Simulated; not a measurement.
Theory: DFT PBE, scalar-relativistic, plane waves, PAW. Settings: cutoff 420 eV, Γ-centred meshes spaced at most about 0.3 Å⁻¹, and about 0.25 Å⁻¹ or finer for metals (2π included), Gaussian smearing. No spin polarisation in the final relaxations.

These are static total energies at zero pressure.

Compare these two cells of HfCl4, each relaxed at this level.

A.

```
Hf Cl
1.0
     4.62358    0.00000    0.00000
    -2.31179    4.00414    0.00000
     0.00000    0.00000    7.45736
Hf Cl
1 4
Direct
  0.00000 0.00000 0.50000
  0.33333 0.66667 0.30608
  0.66667 0.33333 0.30608
  0.33333 0.66667 0.69392
  0.66667 0.33333 0.69392
```

B.

```
Hf Cl
1.0
     7.03544    0.00000    0.00000
     0.00000    8.33439    0.00000
    -1.82734    0.00000    6.04342
Hf Cl
2 8
Direct
  0.50000 0.35341 0.25000
  0.50000 0.64659 0.75000
  0.29790 0.59523 0.00908
  0.70210 0.59523 0.49092
  0.70210 0.40477 0.99092
  0.29790 0.40477 0.50908
  0.27076 0.17386 0.03823
  0.72924 0.17386 0.46177
  0.72924 0.82614 0.96177
  0.27076 0.82614 0.53823
```

Task: Which would you expect to be lower, and how large is the difference?

Result: B is lower, by 1.48 eV/atom. A has space group P6/mmm (No. 191), 27.6 Å³/atom and no gap on its mesh; B has space group P2/c (No. 13), 35.4 Å³/atom and a gap of 4.19 eV. Counting Cl atoms around Hf (those within 1.25 times the shortest such distance or 1.15 times the sum of covalent radii), A has Hf 12 and B has Hf 6. Origin: A was invented; B is a cell as deposited in COD, relaxed.

No dispersion correction is applied, so the spacing and binding between layers, chains or molecules are poorly described (P6/mmm, P2/c), and this can change margins and order among such cells. Spin–orbit coupling, which can matter for Hf, is left out. Kohn–Sham gaps at this level usually fall short of measured ones. Cells relaxed within their symmetry can be saddle points.

Timing: of two of the runs behind this (PBE cell relaxation; inputs of 5 to 10 atoms), the shorter needed 59 s of wall time and the longer 1.8 min, on one thread of Intel Xeon Platinum 8488C (Sapphire Rapids). Launch command: `dft run input.yaml --threads 1 --pin off --max-ram 2560MiB --backend cpu --events-out ev --progress --plain --runs-dir out`. The hosts were shared, so the times are rough. The program was a development build.
